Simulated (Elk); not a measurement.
# CsH in Elk: the effect of functional

CsH:

```xyz
2
Lattice="0.0000 3.1880 3.1880 3.1880 0.0000 3.1880 3.1880 3.1880 0.0000" Properties=species:S:1:pos:R:3 pbc="T T T"
Cs    0.0000    0.0000    0.0000
H     3.1880    3.1880    3.1880
```

Alike in all runs:

* Program: Elk 11.2.3 (patched build)
* Task: band structure
* Potentials or basis: APW+lo
* rgkmax: 8
* k mesh: 7 × 7 × 7
* Occupations: fermi-dirac, width 0.05 eV
* Spin: no spin polarisation

```tsv
functional	gap on the mesh (eV)
LDA	?
PBEsol	2.41
TB-mBJ	4.53
```

Problem. What does the run with functional LDA give?

Solution. gap on the mesh 2.23 eV.

Caveats: spin-orbit coupling is left out, which moves the levels of the heavy elements; the mesh misses the band edges, which the band path finds closer together; this is a model potential without an energy functional, so only levels have meaning (some runs).

Wall-clock times with 2 atoms in the input: LDA band structure, 19 s; PBEsol band structure, 23 s; TB-mBJ band structure, 1.7 min. They ran on 2 threads of Arm Neoverse V1. The times give a sense of scale, and aren't a controlled comparison. The hosts were shared with other jobs.
